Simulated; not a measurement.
# Equation of state of Ru

```cif
data_structure
_symmetry_space_group_name_H-M 'P6_3/mmc'
_symmetry_Int_Tables_number 194
_cell_length_a 2.7078
_cell_length_b 2.7078
_cell_length_c 4.2681
_cell_angle_alpha 90.000
_cell_angle_beta 90.000
_cell_angle_gamma 120.000
_cell_volume 27.10
loop_
_atom_site_label
_atom_site_type_symbol
_atom_site_symmetry_multiplicity
_atom_site_Wyckoff_symbol
_atom_site_fract_x
_atom_site_fract_y
_atom_site_fract_z
_atom_site_occupancy
Ru1 Ru 2 c 0.33333 0.66667 0.25000 1
```

The runs use the primitive cell with vectors (2.708, 0.000, 0.000), (-1.354, 2.345, 0.000), (0.000, 0.000, 4.268) Å, to which the k mesh refers.

Structure from Materials Project entry mp-33 (possibly hypothetical), not relaxed further.

Methods: DFT, r2SCAN, all-electron LAPW, scalar-relativistic; DFT, r2SCAN, PAW with the program's default frozen-core files, scalar-relativistic.

For LAPW: a Γ-centred 14×14×8 k mesh, Fermi–Dirac smearing of 0.05 eV, basis error target 1 meV/atom, no spin polarisation. PAW takes a cutoff of 500 eV at this cell (files made with PBE, cores remade for this functional). The runs share mesh, smearing and spin set-up. Plane-wave (PAW) pressures include the program's estimate of the Pulay term.

The cell above is scaled evenly, with fractional coordinates and shape held.

(1) Estimate the equilibrium volume and bulk modulus that all-electron LAPW gives for this fixed shape.

Results:

(1) V0 = 13.50 Å³/atom, B0 = 338 GPa, B0′ = 4.8, from a third-order Birch–Murnaghan fit to these pressures:
```tsv
V/V(cell)	V (Å³/atom)	P, LAPW (GPa)	P, PAW (GPa)	free energy over the lowest listed, PAW (meV/atom)
0.9500	12.874	18.00	17.90	33.0
0.9750	13.212	7.66	7.57	6.3
1.0000	13.551	-1.28	-1.36	0.0
1.0250	13.890	-9.01	-9.08	11.2
1.0500	14.229	-15.67	-15.73	37.6
```

Cost: 10 timed runs behind this (inputs of 2 atoms) took 13 to 74 s of wall time each (median 47 s), on one thread (processor not recorded). The program was a development build.
